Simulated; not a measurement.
Runs of the program on TlCl. It takes space group Fm-3m (No. 225, cubic). The conventional cell has a = 6.439 Å, b = 6.439 Å, c = 6.439 Å, α = 90.00°, β = 90.00°, γ = 90.00°. Around Tl (site symmetry m-3m) lie 6 Cl at 3.22 Å. Cl (site symmetry m-3m) is surrounded by 6 Tl at 3.22 Å. The cell comes from a database or a generator and needn't be the stable form of this composition.

| level | cutoff (eV) | gap on the mesh (eV) | pressure (GPa) |
| --- | --- | --- | --- |
| LDA | 420 | - | -2.5 |
| revPBE | 420 | 2.87 | 2.2 |
| r2SCAN | 500 | 3.02 | 0.0 |
| RPBE | 420 | (a) | 2.7 |
| PBE | 420 | (b) | 0.9 |

Alike in all rows: task band structure; potentials or basis built-in PAW; no spin polarisation; cell as given; k mesh 7 × 7 × 7; smearing fermi-dirac 0.05 eV.

Fill in the values left out.

(a) 2.92; (b) 2.72.

Caveats: the PAW data sets come from PBE, with cores solved anew for the run's functional, which leaves a small shift of forces and pressure (some runs); the k mesh misses the band edges, so the gap on the mesh is wider than the one along the path (some runs); spin-orbit coupling is left out, which as a rule narrows the gap of such compounds by several tenths of an eV (some runs); spin-orbit coupling is left out, which moves the levels of the heavy elements (some runs).

A k mesh can miss the band edges, and the runs leave out spin-orbit coupling on Tl.

Wall-clock times with 2 atoms in the input: PBE band structure, 2.5 s; RPBE band structure, 2.6 s; LDA band structure, 3.3 s; revPBE band structure, 3.4 s; r2SCAN band structure, 6.3 s. They ran on 2 threads of Arm Neoverse V1. Each time covers all that its run computed. The hosts were shared, so the times are rough. The program was a development build.
